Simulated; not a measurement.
# Field gradients at the nuclei in Ti₆Ge₅ under strain

The cell is a refined structure from the COD, relaxed with PBE at fixed cell and then changed (z stretched by 2 %, ions relaxed).

```yaml
crystal:
  lattice:
    - [-3.97700, 8.45750, 2.66883]
    - [3.97700, -8.45750, 2.66883]
    - [3.97700, 8.45750, -2.66883]
  atoms:
    - { symbol: Ti, position: [0.14150, 0.11208, 0.25358] }
    - { symbol: Ti, position: [0.85850, 0.88792, 0.74642] }
    - { symbol: Ti, position: [0.64150, 0.38792, 0.02942] }
    - { symbol: Ti, position: [0.35850, 0.61208, 0.97058] }
    - { symbol: Ti, position: [0.43716, 0.24273, 0.67989] }
    - { symbol: Ti, position: [0.56284, 0.75727, 0.32011] }
    - { symbol: Ti, position: [0.93716, 0.25727, 0.19444] }
    - { symbol: Ti, position: [0.06284, 0.74273, 0.80556] }
    - { symbol: Ti, position: [0.05822, 0.75000, 0.30822] }
    - { symbol: Ti, position: [0.44178, 0.75000, 0.69178] }
    - { symbol: Ti, position: [0.94178, 0.25000, 0.69178] }
    - { symbol: Ti, position: [0.55822, 0.25000, 0.30822] }
    - { symbol: Ge, position: [0.28873, 0.29890, 0.58763] }
    - { symbol: Ge, position: [0.71127, 0.70110, 0.41237] }
    - { symbol: Ge, position: [0.78873, 0.20110, 0.98984] }
    - { symbol: Ge, position: [0.21127, 0.79890, 0.01016] }
    - { symbol: Ge, position: [0.06844, 0.40296, 0.47141] }
    - { symbol: Ge, position: [0.93156, 0.59704, 0.52859] }
    - { symbol: Ge, position: [0.56844, 0.09704, 0.66548] }
    - { symbol: Ge, position: [0.43156, 0.90296, 0.33452] }
    - { symbol: Ge, position: [0.75000, 0.75000, 0.00000] }
    - { symbol: Ge, position: [0.25000, 0.25000, 0.00000] }
```

Atoms are numbered from 1 in the order listed; like atoms form one site, named after its first atom.

The numbers come from a DFT calculation (PBE, plane waves and PAW, scalar-relativistic, 420 eV cutoff, Γ-centred 8×8×8 k-points, Fermi–Dirac smearing 0.05 eV).

V_zz is the principal component of the electric field gradient with the largest magnitude, η = (V_xx − V_yy)/V_zz and C_Q = eQV_zz/h.

⁴⁹Ti: I = 7/2, Q = 247.0 mb; ⁷³Ge: I = 9/2, Q = -196.0 mb. Q values from Pyykkö, Mol. Phys. 116, 1328 (2018).

| site | atoms (order as listed) | first shell | V_zz (10²¹ V/m²) | η | C_Q (MHz) |
| --- | --- | --- | --- | --- | --- |
| Ti1 | 1, 2, 3, 4 | 7 Ge at 2.62–3.00 Å, 7 Ti at 3.20–3.24 Å; also 3 Ti at 3.47–3.64 Å | -1.84 | 0.82 | -11.0 |
| Ti5 | 5, 6, 7, 8 | 7 Ge at 2.50–2.91 Å; also 5 Ti at 3.20–3.23 Å | -2.81 | 0.94 | -16.8 |
| Ti9 | 9, 10, 11, 12 | 6 Ge at 2.59–2.75 Å, 2 Ti at 2.67 Å | -3.23 | 0.90 | -19.3 |
| Ge13 | 13, 14, 15, 16 | 9 Ti at 2.55–3.00 Å, 2 Ge at 3.07 Å | -11.16 | 0.66 | 52.9 |
| Ge17 | 17, 18, 19, 20 | 7 Ti at 2.50–2.91 Å, 3 Ge at 2.78–3.08 Å; also 2 Ge at 3.53 Å | -11.43 | 0.22 | 54.2 |
| Ge21 | 21, 22 | 8 Ti at 2.66–2.88 Å, 2 Ge at 2.67 Å | -9.96 | 0.95 | 47.2 |

At Ge17 V_zz points along its shortest bond, to Ti (within 12°).

The run finds no gap above 0.1 eV (a metal, or nearly one), so the gradients can move by 10 % or more with the k-mesh. Where η is near 1 the sign of V_zz means little.

Timing: the run behind this (22 atoms in its input) took 5.2 min of wall time on 4 threads of Arm Neoverse V1, with a peak memory of 5 GiB. Launch command: `dft run input.yaml --threads 4 --pin off --max-ram 8192MiB --backend cpu --events-out ev --progress --plain --runs-dir out`. The host was shared with other jobs. The program was a development build.
